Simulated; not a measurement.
HPbBrO: do the settings matter for the field gradients?

This input was run with an electronic-structure code:

```yaml
crystal:
  lattice:
    - [7.504723, 0.0, 0.0]
    - [0.0, 4.14855, 0.0]
    - [0.0, 0.0, 10.179002]
  atoms:
    - { symbol: H, position: [0.298067, 0.25, 0.614193] }
    - { symbol: H, position: [0.798067, 0.25, 0.885807] }
    - { symbol: H, position: [0.701933, 0.75, 0.385807] }
    - { symbol: H, position: [0.201933, 0.75, 0.114193] }
    - { symbol: Pb, position: [0.195596, 0.25, 0.915815] }
    - { symbol: Pb, position: [0.695596, 0.25, 0.584185] }
    - { symbol: Pb, position: [0.804404, 0.75, 0.084185] }
    - { symbol: Pb, position: [0.304404, 0.75, 0.415815] }
    - { symbol: Br, position: [0.054372, 0.75, 0.679847] }
    - { symbol: Br, position: [0.554372, 0.75, 0.820153] }
    - { symbol: Br, position: [0.945628, 0.25, 0.320153] }
    - { symbol: Br, position: [0.445628, 0.25, 0.179847] }
    - { symbol: O, position: [0.377652, 0.25, 0.538347] }
    - { symbol: O, position: [0.877652, 0.25, 0.961653] }
    - { symbol: O, position: [0.622348, 0.75, 0.461653] }
    - { symbol: O, position: [0.122348, 0.75, 0.038347] }
kpoints:
  mp_grid: { grid: [3, 5, 2], shift: [0.5, 0.5, 0.5] }
scf:
  occupations: { method: fermi_dirac, width: 0.02 }
hamiltonian:
  xc: pbe
  pseudopotentials: { kind: paw }
output:
  forces: true
  stress: true
  populations: true
  efg:
    quadrupole_moments_barn: { H: 0.00285783, Br: 0.2579, O: -0.02558 }
    contact_densities: true
```

```sh
dft run input.yaml --threads 1 --pin off --max-ram 2560MiB --backend cpu --events-out ev --progress --plain --runs-dir out
```

It converged. Of its output the block on the nuclei alone is shown, without the SCF iterations, energies, forces and stress (one atom of each set):

```
--- PAW observables at the nuclei: V_zz in 10²¹ V/m², potentials from the cell's mean, atoms counted from 1 ---
  atom   1  H  V_zz =    +4.124584   η = 0.0064   by run symmetry: allowed   C_q = +0.2850 MHz
            electrostatic potential = -40.046573 V   contact ρ = 3.020388 e/Å³
  atom   5  Pb V_zz =   +13.827704   η = 0.5918   by run symmetry: allowed
            electrostatic potential = -17475.051378 V   contact ρ = 16532765.622236 e/Å³
  atom   9  Br V_zz =    +4.071644   η = 0.3473   by run symmetry: allowed   C_q = +25.3908 MHz
            electrostatic potential = -4908.621626 V   contact ρ = 293242.033423 e/Å³
  atom  13  O  V_zz =   +10.024808   η = 0.0401   by run symmetry: allowed   C_q = -6.2006 MHz
            electrostatic potential = -621.984953 V   contact ρ = 2157.387381 e/Å³
```

Problem. Can these gradients be trusted, and how do they compare with a run on standard settings?

Solution. They agree with the standard run. Against the standard input the change is `kpoints.mp_grid.shift`: not typed → [0.5, 0.5, 0.5]. A site carries the number of its first atom; V_zz in 10²¹ V/m².

| site | atom | V_zz standard | η standard | V_zz here | η here |
| --- | --- | --- | --- | --- | --- |
| H | 1 | 4.12 | 0.01 | 4.12 | 0.01 |
| Pb | 5 | 13.83 | 0.59 | 13.83 | 0.59 |
| Br | 9 | 4.12 | 0.32 | 4.07 | 0.35 |
| O | 13 | 10.03 | 0.04 | 10.02 | 0.04 |

The largest change of V_zz is on Br, from 4.12 to 4.07. In per cent, |V_zz| changes by 0 on H, 0 on Pb, -1 on Br, 0 on O (all sites that start above 0.5). SCF iterations: 6 and 6.

On the reference run: Spin–orbit coupling is left out, which by the program's warning shifts gradients at and beside heavy atoms such as Pb by some per cent, and by up to a factor of two.

Of two timed runs behind this (inputs of 16 atoms), the shorter needed 12 s of wall time and the longer 24 s, on one thread of Arm Neoverse V2. The hosts were shared with other jobs. The program was a development build.
